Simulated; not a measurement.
# YS (Fm-3m): a series of runs

The runs below take YS through band structure, with PBEsol.

Program: an electronic-structure code. These are calculated values, not measurements. Logs are shortened: lines on timing, memory, paths and dates and some standing lists are left out, and cuts for length are marked.

### Step 1. The structure

The structure is cubic, space group Fm-3m (No. 225). The conventional cell has a = 5.487 Å, b = 5.487 Å, c = 5.487 Å, α = 90.00°, β = 90.00°, γ = 90.00°. Y (site symmetry m-3m) is surrounded by 6 S at 2.74 Å. S (site symmetry m-3m) is surrounded by 6 Y at 2.74 Å.

### Step 2. Band structure, PBEsol, 19.83 Å³/atom

input.yaml

```yaml
crystal:
  lattice:
    - [0.0, 2.74365, 2.633904]
    - [2.74365, 0.0, 2.633904]
    - [2.74365, 2.74365, 0.0]
  atoms:
    - { symbol: "Y", position: [0.5, 0.5, 0.5] }
    - { symbol: S, position: [0.0, 0.0, 0.0] }
hamiltonian:
  xc: pbesol
  pseudopotentials: { kind: paw }
kpoints:
  mp_grid: { grid: [7, 7, 7] }
  band_path:
    path:
      - [[0.0, 0.0, 0.0], [0.0, 0.5, 0.5], [0.2712673611, 0.5, 0.7712673611], [0.3856336806, 0.3856336806, 0.7712673611], [0.0, 0.0, 0.0], [-0.5, -0.5, 0.0], [-0.3856336806, -0.3856336806, 0.2287326389], [0.0, 0.0, 0.5], [-0.25, 0.25, 0.5], [-0.5, -0.2712673611, 0.2287326389], [-0.5, -0.5, 0.0]]
      - [[0.0, 0.5, 0.5], [-0.25, 0.25, 0.5]]
    npoints: 14
scf:
  occupations: { method: fermi_dirac, width: 0.05 }
  n_extra_bands: 6
output:
  forces: true
  stress: true
  eigenvalues: true
  fatbands: true
```

Potentials or basis: built-in PAW.

Command:

```
$ dft run input.yaml --threads 2 --pin off --max-ram 5632MiB --backend cpu --events-out ev --progress --plain --runs-dir out
```

Standard output:

```text
Warning: RAYON_NUM_THREADS=2 ignored (pool sized by the plan → 2); use --threads N
scf.n_extra_bands = 6 over 9 filled bands (N_el = 17.0): the run solves 15 bands
Engine: dft, aarch64-unknown-linux-gnu
Pseudopotentials: kind: paw
Pseudopotential: Y, paw, valence charge 11, recommended cutoff 420 eV (normal), Y.paw
Pseudopotential: S, paw, valence charge 6, recommended cutoff 420 eV (normal), S.paw
Functional definition: PBEsol
  exchange = pbesol_x
  correlation = pbesol_c
Crystal: 2 atoms, lattice volume = 39.654 Å³
Basis set: ecut = 420 eV, 773 PW (Γ), exchange–correlation on 54×54×54 points (8 copies of the dense FFT grid, shifted against one another)
Bands: 15, of which v1, the nominal top of the filled ones, is band 9 counted from 1 (8 counted from 0)
Symmetry: 16 space group operations
Space group: I4/mmm (ITA 139), of the structure as read, at distance tolerance 3.4e-5 Å
k-points: 40 of 343
Non-local potential: Y, projectors of the file, l = 0: 3, l = 1: 2, l = 2: 2, l = 3: 1
Non-local potential: S, projectors of the file, l = 0: 2, l = 1: 2, l = 2: 2
PAW form: soft (Blöchl's): semilocal exchange-correlation on the pseudo side does not see the compensation charge
PAW frozen core: Y, regenerated for the run's functional, and the local potential with it (the file was generated under x = pbe(κ = 0.804, μ = 0.2195149727645171), c = pbe(β = 0.06672455060314922))
PAW frozen core: S, regenerated for the run's functional, and the local potential with it (the file was generated under x = pbe(κ = 0.804, μ = 0.2195149727645171), c = pbe(β = 0.06672455060314922))
PAW one-centre angular grid: Y, 590 points (default); XC on 64 Gauss nodes
PAW one-centre angular grid: S, 110 points (default); XC on 64 Gauss nodes
Initial density: superposition of atomic densities (neutral atoms: chi_scale 0, normalization atom), corrected by the library's trained network
Initial wavefunctions: pseudopotential atomic-orbital guess
Functional: x = pbesol(κ = 0.804, μ = 0.12345679012345678), c = pbesol(β = 0.046)
SCF iter   1: F=—  HF=-4684.209590 eV  |F-HF|=—  |Δ(HF+E_count)|=         —  Δρ=3.72e-3  dr2=7.63e-3  ethr=1.77e-3  ⟨swp⟩=6.4  Hψ=3427  notcnv=0
preconditioner: auto → Kerker (q_TF=auto, 2.369 Å⁻¹)  [metal: Δε(μ)=0.075 eV  Ē_g=10.703 eV  σ=0.050 eV  W_gap=0.35  n_scr=12 (ndim 8)  ℏωp=17.7 eV  f_vac=0.000  D(μ)=0.90/eV (n_scr^D=8)]
SCF iter   2: F=—  HF=-4684.206908 eV  |F-HF|=—  |Δ(HF+E_count)|=   2.68e-3  Δρ=2.27e-3  dr2=2.90e-3  ethr=4.49e-5  ⟨swp⟩=1.4  Hψ=991  notcnv=0  defer=3
SCF iter   3: F=—  HF=-4684.206240 eV  |F-HF|=—  |Δ(HF+E_count)|=   6.68e-4  Δρ=6.60e-4  dr2=2.02e-4  ethr=1.70e-5  ⟨swp⟩=2.0  Hψ=729  notcnv=0  defer=3
SCF iter   4: F=—  HF=-4684.206183 eV  |F-HF|=—  |Δ(HF+E_count)|=   5.69e-5  Δρ=1.70e-4  dr2=1.77e-5  ethr=1.19e-6  ⟨swp⟩=2.0  Hψ=734  notcnv=0  defer=3
SCF iter   5: F=—  HF=-4684.206170 eV  |F-HF|=—  |Δ(HF+E_count)|=   1.28e-5  Δρ=6.38e-5  dr2=2.56e-6  ethr=1.04e-7  ⟨swp⟩=1.7  Hψ=655  notcnv=0  defer=3
SCF iter   6: F=—  HF=-4684.206170 eV  |F-HF|=—  |Δ(HF+E_count)|=   5.60e-7  Δρ=1.44e-5  dr2=1.35e-7  ethr=1.51e-8  ⟨swp⟩=2.2  Hψ=682  notcnv=0  defer=3
SCF iter   7: F=-4684.206170 eV  HF=-4684.206170 eV  |F-HF|=9.07e-10  |Δ(HF+E_count)|=   3.72e-8  Δρ=1.62e-6  dr2=1.58e-9  ethr=5.88e-10  ⟨swp⟩=7.1  Hψ=2209  notcnv=0
SCF 1 converged in 7 iterations: F = -4684.206170 eV  dr2 = 1.58e-9
NSCF: frozen V_eff on 156 k-points
SCF converged after 7 iterations
Free energy (F): -4684.206170 eV
Harris-Foulkes:  -4684.206170 eV  (|F-HF|=9.07e-10)
Internal energy: -4684.198275 eV  (E = F + TS)
E sigma→0 (E₀):  -4684.202222 eV
Entropy (-TS):   -0.007895 eV (-3.947 meV/atom)
Fermi energy:    12.969874 eV
--- Per-component energies (eV) ---
  E_band       = -67.784413
  E_kinetic    = 418.612747
  E_local      = -594.629219  (includes V_loc(G=0)·N_el)
  E_nonlocal   = 79.756493
  E_hartree    = 189.353294
  E_xc         = -271.508135
  E_vxc        = -290.482138  (∫ρ·V_xc dr)
  E_paw        = -3357.823611  (= ΣΔE_a)
  E_vpaw       = -59.749451  (= ΣTr[D̂ρ^β])
  E_aug_tail   = 0.000004  (compensation charges beyond the density's cutoff)
  E_ewald      = -1148.170570
  E_core_change = 0.210722  (= ΣΔE_core)
  E_smearing   = -0.007895  (= −TS)
  E_closure    = 0.000000  (closes the sum)
  Σ components = -4684.206170   (vs F -4684.206170, Δ=0.00e0)
--- Forces (eV/Å), atoms counted from 1 ---
  atom   1  Y      0.00000000     0.00000000     0.00000000
  atom   2  S     -0.00000000     0.00000000     0.00000000
  max |Σ_I F_I| component: 2.45e-29 eV/Å
--- Stress (GPa, compression-positive) ---
       -0.506659       0.000000       0.000000
        0.000000      -0.506659       0.000000
        0.000000       0.000000      11.083365
  P = ⅓ Tr σ = 3.3567 GPa (33.567 kbar)
--- Band table (eV; the first three rows and the last of 40) ---
  k-point 0: bands = ["-30.2101", "-10.1933", "-10.1784", "-10.1784", "-2.3489", "9.4478", "9.4478", "9.6054", "12.5037", "12.5037", "12.9080", "13.4081", "13.4159", "14.6943", "19.7059"]
  k-point 1: bands = ["-30.2031", "-10.2944", "-10.1913", "-10.1884", "-2.0925", "8.4408", "8.8850", "8.9663", "12.8110", "12.9509", "13.2021", "14.3380", "14.4339", "15.7199", "20.6531"]
  k-point 2: bands = ["-30.1873", "-10.5254", "-10.2108", "-10.2015", "-1.4874", "6.8171", "8.0510", "8.0782", "13.3597", "14.0712", "14.1695", "16.3614", "16.4640", "17.3866", "21.1849"]
  k-point 39: bands = ["-30.1576", "-10.5597", "-10.3894", "-10.3340", "-1.5817", "7.5744", "7.9777", "8.4286", "11.1025", "15.5735", "16.4751", "16.5733", "16.7038", "17.4510", "20.5814"]
```

It took 2.3 s on 2 threads of Arm Neoverse V2, shared host; peak memory 0.3 GiB.

Results:

```yaml
Free_energy: -4684.2062 eV
Pressure: 3.4 GPa
Band_gap_on_the_k_mesh: none (metal or under the smearing width)
```

Caveat: the PAW data sets come from PBE, with cores solved anew for the run's functional, which leaves a small shift of forces and pressure.

### Step 3. Band structure, PBEsol, 20.24 Å³/atom

input.yaml

```yaml
crystal:
  lattice:
    - [0.0, 2.74365, 2.688777]
    - [2.74365, 0.0, 2.688777]
    - [2.74365, 2.74365, 0.0]
  atoms:
    - { symbol: "Y", position: [0.5, 0.5, 0.5] }
    - { symbol: S, position: [0.0, 0.0, 0.0] }
hamiltonian:
  xc: pbesol
  pseudopotentials: { kind: paw }
kpoints:
  mp_grid: { grid: [7, 7, 7] }
  band_path:
    path:
      - [[0.0, 0.0, 0.0], [0.0, 0.5, 0.5], [0.2603082049, 0.5, 0.7603082049], [0.3801541025, 0.3801541025, 0.7603082049], [0.0, 0.0, 0.0], [-0.5, -0.5, 0.0], [-0.3801541025, -0.3801541025, 0.2396917951], [0.0, 0.0, 0.5], [-0.25, 0.25, 0.5], [-0.5, -0.2603082049, 0.2396917951], [-0.5, -0.5, 0.0]]
      - [[0.0, 0.5, 0.5], [-0.25, 0.25, 0.5]]
    npoints: 14
scf:
  occupations: { method: fermi_dirac, width: 0.05 }
  n_extra_bands: 6
output:
  forces: true
  stress: true
  eigenvalues: true
  fatbands: false
  write_density: true
  write_potential: true
  elf: true
  volumetric_format: npy
```

Potentials or basis: built-in PAW.

Command:

```
$ dft run input.yaml --threads 2 --pin off --max-ram 5632MiB --backend cpu --events-out ev --progress --plain --runs-dir out
```

It took 1.9 s on 2 threads of Arm Neoverse V2, shared host; peak memory 0.33 GiB.

It converged, with:

```yaml
Free_energy: -4684.2442 eV
Pressure: 0.7 GPa
Band_gap_on_the_k_mesh: none (metal or under the smearing width)
```

Caveat: the PAW data sets come from PBE, with cores solved anew for the run's functional, which leaves a small shift of forces and pressure.
